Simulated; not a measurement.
# Debugging a calculation of Na₃Hg

Someone meant to compute Na₃Hg with PBE, plane waves and PAW and wrote this input.

```yaml
crystal:
  lattice:
    - [2.6879189201, 1.5518707121, 4.4008642451]
    - [-2.6879189201, 1.5518707121, 4.4008642451]
    - [0.0, -3.1037414242, 4.4008642451]
  atoms:
    - { symbol: Na, position: [0.5, 0.5, 0.5] }
    - { symbol: Na, position: [0.25036558, 0.25036558, 0.25036558] }
    - { symbol: Na, position: [0.74963442, 0.74963442, 0.74963442] }
    - { symbol: Hg, position: [0.0, 0.0, 0.0] }
basis:
  ecutwfc: 110
kpoints:
  mp_grid: { grid: [9, 9, 9] }
hamiltonian:
  xc: pbe
scf:
  occupations: { method: gaussian, width: 0.1 }
output:
  forces: true
  stress: true
  eigenvalues: true
```

The program printed (HF is the Harris–Foulkes energy, dr2 the density residual in eV):

```text
Warning: basis.ecutwfc = 110 eV is below the records' recommended 420 eV, and the density's cutoff is lower with it unless basis.ecutrho_ratio is high enough to keep the records' density cutoff: compare with a run at a higher cutoff
Pseudopotential: Na, paw, valence charge 9, recommended cutoff 420 eV (normal)
Pseudopotential: Hg, paw, valence charge 20, recommended cutoff 420 eV (normal)
Crystal: 4 atoms, lattice volume = 110.144 Å³
Basis set: ecut = 110 eV, 283 PW (Γ), exchange–correlation on 40×40×40 points (8 copies of the dense FFT grid, shifted against one another)
Bands: 29, of which v1, the nominal top of the filled ones, is band 24 counted from 1 (23 counted from 0)
Symmetry: 12 space group operations
Space group: R-3m (ITA 166), of the structure as read, at distance tolerance 4.8e-5 Å
k-points: 85 of 729
Initial density: superposition of atomic densities, corrected by the library's trained network
SCF iter   1: HF=-17982.918512 eV  Δρ=5.35e-1  dr2=2.33e2
SCF iter   2: HF=-17847.916363 eV  Δρ=1.29e-1  dr2=9.90e0
SCF iter   3: HF=-17841.357667 eV  Δρ=1.77e-2  dr2=4.16e-1
SCF iter   4: HF=-17841.193311 eV  Δρ=4.73e-3  dr2=2.76e-2
   ...
SCF iter   7: HF=-17841.173908 eV  Δρ=5.16e-5  dr2=6.21e-6
SCF iter   8: HF=-17841.173905 eV  Δρ=9.40e-6  dr2=2.23e-7
SCF iter   9: F=-17841.173905 eV  HF=-17841.173905 eV  Δρ=2.10e-6  dr2=4.49e-9
Error: refused after 9 iterations: one_centre_occupation = 2.45e0 (threshold 2.00e0); read on the Na atom at site 0 (counted from 0), in its partial waves of l = 1. The loop had accepted its state. The figure is how many electrons the atom's PAW partial-wave expansion lays in one spin orbital inside its sphere …
```

**Question.** Name the fault and the cure.

**Answer.** The fault is a cutoff far under the potentials' need. The plane waves can't represent the pseudo-wavefunctions. The cure is the recommended cutoff.

Fix:

```diff
 basis:
-  ecutwfc: 110
+  ecutwfc: 420
```

With the mended input the run converges and gives a pressure of 0.76 GPa, a largest force of 0.006 eV/Å, no gap.

Timing: of two timed runs behind this (inputs of 4 atoms; 1 unconverged or failed), the shorter lasted 1.6 s of wall time and the longer 7.2 s, on 2 threads (processor not recorded). The program was a development build.
